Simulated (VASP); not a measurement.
A run of VASP 6.6.1 is set up as follows.

File POSCAR:

```
SnS
1.0
    0.0000000000      2.9000000000      2.9000000000
    2.9000000000      0.0000000000      2.9000000000
    2.9000000000      2.9000000000      0.0000000000
Sn S
1 1
Direct
    0.5000000000      0.5000000000      0.5000000000
    0.0000000000      0.0000000000      0.0000000000
```

Contents of INCAR.step1:

```
SYSTEM = SnS
PREC = Accurate
ENCUT = 520
EDIFF = 1E-6
ISMEAR = 0
SIGMA = 0.02
LREAL = .False.
LASPH = .True.
NELM = 60
ALGO = Normal
ISIF = 2
LWAVE = .False.
LCHARG = .True.
GGA = CA
NBANDS = 17
```

File KPOINTS.step1:

```
regular mesh
0
Gamma
  8 8 8
  0 0 0
```

INCAR.step2

```
SYSTEM = SnS
PREC = Accurate
ENCUT = 520
EDIFF = 1E-6
ISMEAR = 0
SIGMA = 0.05
LREAL = .False.
LASPH = .True.
NELM = 60
ALGO = Normal
ISIF = 2
LWAVE = .False.
LCHARG = .False.
GGA = CA
NBANDS = 17
ICHARG = 11
```

KPOINTS.step2

```
path GXWKGLUWLK,UX
20
line-mode
reciprocal
 0.0000000000  0.0000000000  0.0000000000  G
 0.5000000000  0.0000000000  0.5000000000  X

 0.5000000000  0.0000000000  0.5000000000  X
 0.5000000000  0.2500000000  0.7500000000  W

 0.5000000000  0.2500000000  0.7500000000  W
 0.3750000000  0.3750000000  0.7500000000  K

 0.3750000000  0.3750000000  0.7500000000  K
 0.0000000000  0.0000000000  0.0000000000  G

 0.0000000000  0.0000000000  0.0000000000  G
 0.5000000000  0.5000000000  0.5000000000  L

 0.5000000000  0.5000000000  0.5000000000  L
 0.6250000000  0.2500000000  0.6250000000  U

 0.6250000000  0.2500000000  0.6250000000  U
 0.5000000000  0.2500000000  0.7500000000  W

 0.5000000000  0.2500000000  0.7500000000  W
 0.5000000000  0.5000000000  0.5000000000  L

 0.5000000000  0.5000000000  0.5000000000  L
 0.3750000000  0.3750000000  0.7500000000  K

 0.6250000000  0.2500000000  0.6250000000  U
 0.5000000000  0.0000000000  0.5000000000  X
```

Potentials or basis: VASP PAW LDA potentials, release 64 (Sn_d, S).

Command:

```console
$ cat potpaw_LDA.64/Sn_d/POTCAR potpaw_LDA.64/S/POTCAR > POTCAR
$ cp INCAR.step1 INCAR
$ cp KPOINTS.step1 KPOINTS
$ mpirun -np 1 vasp_std > vasp.out
$ cp INCAR.step2 INCAR
$ cp KPOINTS.step2 KPOINTS
$ mpirun -np 1 vasp_std > vasp.out
```

Question: Predict the band gap along the path.

Answer: 0.15 eV, indirect (least direct gap 0.17 eV).

Levels at the corners of the path, in eV from the valence-band top:
| point | band 7 | band 8 | band 9 | band 10 | band 11 | band 12 | band 13 | band 14 |
| --- | --- | --- | --- | --- | --- | --- | --- | --- |
| Γ | -4.95 | -2.61 | -2.61 | -2.61 | 4.65 | 4.65 | 4.65 | 5.88 |
| X | -6.02 | -5.93 | -4.02 | -4.02 | 2.90 | 5.30 | 5.30 | 5.39 |
| X | -6.02 | -5.93 | -4.02 | -4.02 | 2.90 | 5.30 | 5.30 | 5.39 |
| W | -7.09 | -5.12 | -5.12 | -1.11 | 1.61 | 4.32 | 4.32 | 7.53 |
| W | -7.09 | -5.12 | -5.12 | -1.11 | 1.61 | 4.32 | 4.32 | 7.53 |
| K | -7.22 | -5.50 | -3.55 | -2.67 | 2.98 | 3.59 | 4.82 | 5.50 |
| K | -7.22 | -5.50 | -3.55 | -2.67 | 2.98 | 3.59 | 4.82 | 5.50 |
| Γ | -4.95 | -2.61 | -2.61 | -2.61 | 4.65 | 4.65 | 4.65 | 5.88 |
| Γ | -4.95 | -2.61 | -2.61 | -2.61 | 4.65 | 4.65 | 4.65 | 5.88 |
| L | -8.39 | -2.38 | -2.38 | -0.15 | 0.55 | 1.31 | 1.31 | 8.15 |
| L | -8.39 | -2.38 | -2.38 | -0.15 | 0.55 | 1.31 | 1.31 | 8.15 |
| U | -7.22 | -5.50 | -3.55 | -2.67 | 2.98 | 3.59 | 4.82 | 5.50 |
| U | -7.22 | -5.50 | -3.55 | -2.67 | 2.98 | 3.59 | 4.82 | 5.50 |
| W | -7.09 | -5.12 | -5.12 | -1.11 | 1.61 | 4.32 | 4.32 | 7.53 |
| W | -7.09 | -5.12 | -5.12 | -1.11 | 1.61 | 4.32 | 4.32 | 7.53 |
| L | -8.39 | -2.38 | -2.38 | -0.15 | 0.55 | 1.31 | 1.31 | 8.15 |
| L | -8.39 | -2.38 | -2.38 | -0.15 | 0.55 | 1.31 | 1.31 | 8.15 |
| K | -7.22 | -5.50 | -3.55 | -2.67 | 2.98 | 3.59 | 4.82 | 5.50 |
| U | -7.22 | -5.50 | -3.55 | -2.67 | 2.98 | 3.59 | 4.82 | 5.50 |
| X | -6.02 | -5.93 | -4.02 | -4.02 | 2.90 | 5.30 | 5.30 | 5.39 |

Caveat: the log is that of the step along the path at fixed density, whose energy, stress, charges and moments have no meaning; spin-orbit coupling is left out, which moves the levels of the heavy elements.

Timing: the LDA band structure behind this (2 atoms in its input) took 47 s of wall time on one MPI rank of Intel Xeon Platinum 8559C (Emerald Rapids). The host was shared, so the time is rough.
